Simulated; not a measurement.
## A vibration from a frozen displacement in YOF

These are results of DFT PBE, scalar-relativistic, plane waves, PAW, not measurements. Cutoff 420 eV, Γ-centred 6×6×4 k-points, Gaussian smearing of 0.05 eV. No spin polarisation. Energies are free energies at this smearing, counted from the undisturbed cell; pressure is positive in compression.

Reference structure (relaxed at this level; it needn't be the usual structure):

```
Y O F
1.0
     3.85978    0.00000    0.00000
     0.00000    3.85978    0.00000
     0.00000    0.00000    5.49972
Y O F
2 2 2
Direct
  0.50000 0.00000 0.70956
  0.00000 0.50000 0.29044
  0.00000 0.00000 0.50000
  0.50000 0.50000 0.50000
  0.50000 0.50000 0.00000
  0.00000 0.00000 0.00000
```

Atom 1 (Y) is moved by x along the Cartesian unit vector (1.000, 0.000, 0.000); the cell and all other atoms stay fixed. The cell's volume is 81.93 Å³; the moved atoms weigh 88.906 u together and the others 158.901 u. Some rows repeat others by symmetry and weren't run.

```csv
x (Å),ΔE (meV/cell),total force on the moved atoms along the move (eV/Å),pressure (GPa)
-0.2000,150.98,1.6207,1.3779
-0.1800,120.58,1.4209,1.1149
-0.1600,94.06,1.2329,0.8813
-0.1400,71.19,1.0554,0.6766
-0.1200,51.78,0.8872,0.5002
-0.1000,35.65,0.7270,0.3518
-0.0800,22.65,0.5735,0.2309
-0.0600,12.67,0.4254,0.1372
-0.0400,5.61,0.2814,0.0705
0.0000,0.00,0.0000,0.0172
0.0400,5.61,-0.2814,0.0705
0.0600,12.67,-0.4254,0.1372
0.0800,22.65,-0.5735,0.2309
0.1000,35.65,-0.7270,0.3518
0.1200,51.78,-0.8872,0.5002
0.1400,71.19,-1.0554,0.6766
0.1600,94.06,-1.2329,0.8813
0.1800,120.58,-1.4209,1.1149
0.2000,150.98,-1.6207,1.3779
```

What frequency belongs to this motion?

The force constant is k = −dF/dx = 7.035 eV/Å², from the parabola through x = -0.0400, 0 and 0.0400. In every cell the moved atoms swing against the rest, so the mass is μ = m₁m₂/(m₁ + m₂) = 57.009 u, and ν̃ = 521.5 cm⁻¹ × √(|k|/μ) = 183 cm⁻¹. The pattern needn't be a normal mode: ν̃² is then a weighted mean of the squared nonzero frequencies at the zone centre of this cell, taken without macroscopic field, so it lies between the lowest and the highest of them.

How far does the harmonic law reach?

At x = -0.200 Å, kx²/2 = 140.70 meV against the computed 150.98 meV (+7.3 %): the well is still close to harmonic there.

The pressure changes with x². What does that say about the frequency under compression?

With E = k(V)x²/2, k ∝ V^(−2γ) and x scaling with the cell as V^(1/3), P − P0 = −∂E/∂V = (2γ − 2/3) ΔE/V. At x = 0.0600 Å, V(P − P0) = 81.93 × 0.12006 / 160.2 eV = 61.40 meV and ΔE = 12.67 meV, so γ = 1/3 + V(P − P0)/(2ΔE) = 2.76. This is the Grüneisen parameter of the motion under uniform scaling of the cell: shrinking the cell evenly by 1 % in volume raises the frequency by about 2.76 %.

Cost: 10 runs of about 0.91 core-minutes in all, on Intel Xeon 6975P-C (Granite Rapids) (shared hosts).

The yttrium atom sits in a single well that stiffens as the displacement grows, and the energy is the same for either sign of x because a mirror plane makes the two directions equivalent. Odd terms therefore vanish, and the leading anharmonicity is a positive quartic one. The likely origin is closed-shell repulsion: sideways motion pushes Y³⁺ towards oxide and fluoride neighbours on one side, and this repulsion rises faster than the attraction lost on the other.

The same steepness probably explains the marked response to compression. In an ionic lattice the force constant is what remains after long-range Coulomb terms partly offset short-range repulsion, and the repulsive part grows much faster as the ions approach.

Inversion exchanges the two yttrium atoms, so moving only one mixes even and odd vibrations; 183 cm⁻¹ is thus a measure of local stiffness, not a line to be assigned in a Raman or infrared spectrum. Nor does a positive curvature along this one path establish that the structure is dynamically stable.
